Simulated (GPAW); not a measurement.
NbCo2:

```
Nb Co
1.0
     0.00000    3.38700    3.38700
     3.38700    0.00000    3.38700
     3.38700    3.38700    0.00000
Nb Co
2 4
Direct
  0.75000 0.75000 0.75000
  0.50000 0.50000 0.50000
  0.12500 0.62500 0.12500
  0.12500 0.12500 0.62500
  0.62500 0.12500 0.12500
  0.12500 0.12500 0.12500
```

- Program: GPAW 26.7.0
- Task: relaxation of cell and atoms
- Functional: PBEsol
- Dispersion: D3(BJ)
- Potentials or basis: PAW data sets generated in the run's folder for this functional
- Cutoff: 600 eV
- Basis: pw
- k mesh: 5 × 5 × 5
- Occupations: fermi-dirac, width 0.05 eV
- Spin: collinear spin, ferromagnetic start
- Starting moments: [0.0, 0.0, 2.0, 2.0, 2.0, 2.0] μB

At the start: pressure -19.1 GPa; volume 12.95 Å³/atom.

Question: Where does the relaxation end?

Answer: Over 4 steps the energy falls by 61.1 meV/atom and the volume is 11.92 Å³/atom (-8.0 %); space group Fd-3m (No. 227, to 0.05 Å); moment 1.06 μB per cell.

The path:
| step | energy change (eV) | largest force (eV/Å) | pressure (GPa) | volume (Å³) |
| --- | --- | --- | --- | --- |
| 1 | 0.0000 | 0.0000 | -19.09 | 77.71 |
| 2 | -0.0914 | 0.0000 | -16.99 | 76.86 |
| 3 | -0.3586 | 0.0001 | 2.39 | 70.86 |
| 4 | -0.3664 | 0.0001 | -0.24 | 71.52 |

Final structure:
```cif
data_structure
_symmetry_space_group_name_H-M 'P 1'
_symmetry_Int_Tables_number 1
_cell_length_a 4.6593
_cell_length_b 4.6593
_cell_length_c 4.6593
_cell_angle_alpha 60.000
_cell_angle_beta 60.000
_cell_angle_gamma 60.000
_cell_volume 71.52
loop_
_atom_site_label
_atom_site_type_symbol
_atom_site_fract_x
_atom_site_fract_y
_atom_site_fract_z
_atom_site_occupancy
Nb1 Nb 0.75000 0.75000 0.75000 1
Nb2 Nb 0.50000 0.50000 0.50000 1
Co1 Co 0.12500 0.62500 0.12500 1
Co2 Co 0.12500 0.12500 0.62500 1
Co3 Co 0.62500 0.12500 0.12500 1
Co4 Co 0.12500 0.12500 0.12500 1
```

Caveat: each step starts from the last one's moments, so a moment once lost doesn't come back; the real-space grid changes only in steps as the cell moves; pairwise dispersion overbinds metals, which lowers pressure and volume.

Cost: the PBEsol+D3(BJ) cell relaxation behind this (6 atoms in its input) took 9.3 min on one thread of Arm Neoverse V1. The host was shared with other jobs.
